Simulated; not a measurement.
Strain and the gap of ZnCdSe2 (R3m)

A 4-atom cell of ZnCdSe2 (R3m) from a materials database, relaxed with r2SCAN in a plane-wave code. Space group R3m (No. 160), trigonal; a = 4.159 Å, c = 20.590 Å in the conventional setting, 25.70 Å³ an atom. Zn has 4 Se at 2.44–2.51 Å; Cd has 4 Se at 2.61–2.64 Å; Se has 3 Zn at 2.51 Å and 1 Cd at 2.64 Å; Se has 1 Zn at 2.44 Å and 3 Cd at 2.61 Å.

The axes x, y and z are those of this cell:
```
CELL_PARAMETERS angstrom
2.07944 1.20056 6.86317
-2.07944 1.20056 6.86317
0.00000 -2.40113 6.86317
ATOMIC_POSITIONS crystal
Zn 0.49959 0.49959 0.49959
Cd 0.00183 0.00183 0.00183
Se 0.13025 0.13025 0.13025
Se 0.61833 0.61833 0.61833
```

Unstrained: PBE gives a direct gap of 0.690 eV at Γ. With r2SCAN the gap is 1.200 eV and direct, at Γ. The HSE06 gap is direct at Γ: 1.692 eV. Meshes: PBE 8×8×8, r2SCAN 8×8×8, HSE06 6×6×6. Strains are changes of length per length. After each strain the atoms were relaxed again with r2SCAN within the symmetry that the strain leaves, so tilts or polar shifts that break it weren't tested; points keep the names that they have in the unstrained zone. Calculated for a static, non-magnetic cell.

Changes of the least gap in eV (an overlap counts as a negative gap):
```tsv
strain	volume change (%)	space group	PBE	r2SCAN	HSE06	energy rise, r2SCAN (meV/atom)
uniaxial +3.65 % along z	+3.7	R3m	-0.183	-0.195	-0.206	10.6
isotropic -4.71 % on every length	-13.5	R3m	+0.354	+0.378	+0.399	106.7
uniaxial +1.51 % along x	+1.5	Cm	-0.048	-0.053	-0.056	1.6
isotropic +3.73 % on every length	+11.6	R3m	-0.254	-0.276	-0.303	50.5
```

Uniaxial +3.65 % along z, other directions held. HSE06: the gap goes from 1.692 to 1.486 eV (-0.206 eV). Stress change with r2SCAN, compression positive: xx -1.20, yy -1.20, zz -3.55 GPa.

Isotropic -4.71 % on every length. HSE06: the gap goes from 1.692 to 2.091 eV (+0.399 eV); with r2SCAN the top three valence levels at Γ, grouped 2+1 from the top over 183 meV, become 2+1 over 248 meV. Stress change with r2SCAN, compression positive: xx +11.00, yy +11.00, zz +11.88 GPa. For HSE06, dE_g/d ln V = -2.8 eV over this step.

Uniaxial +1.51 % along x, other directions held. HSE06: the gap goes from 1.692 to 1.636 eV (-0.056 eV); with r2SCAN the top three valence levels at Γ, grouped 2+1 from the top over 183 meV, become 1+1+1 over 171 meV. Stress change with r2SCAN, compression positive: xx -1.27, yy -0.59, zz -0.53, yz +0.12 GPa.

Isotropic +3.73 % on every length. HSE06: the gap goes from 1.692 to 1.389 eV (-0.303 eV); with r2SCAN the top three valence levels at Γ, grouped 2+1 from the top over 183 meV, become 2+1 over 134 meV. Stress change with r2SCAN, compression positive: xx -4.74, yy -4.74, zz -5.13 GPa. For HSE06, dE_g/d ln V = -2.8 eV over this step.

The runs are scalar-relativistic, without spin-orbit coupling.

The splittings at Γ are without spin-orbit coupling, which regroups them where it is of like size or larger.

Wall times with 4 atoms in the input: PBE single point (5 runs), 6.5 to 18 s each; r2SCAN single point (5 runs), 15 to 50 s each; HSE06 single point (5 runs), 4 to 5.6 min each. They ran on 4 threads of Arm Neoverse V1. Launch command: `dft run input.yaml --threads 4 --pin off --max-ram 4608MiB --backend cpu --events-out ev --progress --plain --runs-dir out`. Each time covers all that its run computed. The hosts were shared, so the times are rough. The program was a development build.
